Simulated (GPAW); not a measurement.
The system is MgS.

```
S Mg
1.0
     4.03462    0.00000    0.00000
    -2.01731    3.49409    0.00000
     0.00000    0.00000    6.43229
S Mg
2 2
Direct
  0.66667 0.33333 0.87924
  0.33333 0.66667 0.37924
  0.33333 0.66667 0.99575
  0.66667 0.33333 0.49575
```

The cell comes from a database or a generator and needn't be the stable form of this composition.

```yaml
Program: GPAW 26.7.0
Task: relaxation of cell and atoms
Functional: RPBE
Potentials_or_basis: the program's PAW data sets (release 1.2.1) made for this functional
Cutoff: 800 eV
Basis: pw
k_mesh: 6 × 6 × 3
Occupations: fermi-dirac, width 0.05 eV
Spin: no spin polarisation
```

At the start: pressure 2.8 GPa; volume 22.67 Å³/atom.

Q: Where does the relaxation end?

A: Over 6 steps the energy falls by 9.6 meV/atom and the volume is 23.81 Å³/atom (+5.0 %); space group P6_3mc (No. 186, to 0.05 Å).

Step by step:
```csv
step,energy change (eV),largest force (eV/Å),pressure (GPa),volume (Å³)
1,0.0000,0.0451,2.76,90.68
2,-0.0064,0.0379,2.50,91.06
3,-0.0378,0.0193,0.15,94.88
4,-0.0380,0.0175,0.03,95.10
5,-0.0381,0.0119,-0.02,95.18
6,-0.0382,0.0015,-0.05,95.25
```

Final structure:
```
CELL_PARAMETERS angstrom
4.10160 0.00000 0.00000
-2.05080 3.55209 0.00000
0.00000 0.00000 6.53753
ATOMIC_POSITIONS crystal
S 0.66667 0.33333 0.87842
S 0.33333 0.66667 0.37842
Mg 0.33333 0.66667 0.99658
Mg 0.66667 0.33333 0.49658
```

Caveat: the real-space grid changes only in steps as the cell moves.

Run time: the RPBE cell relaxation behind this (4 atoms in its input) took 3.8 min (wall time) on one thread of Arm Neoverse V1. The host was shared with other jobs.
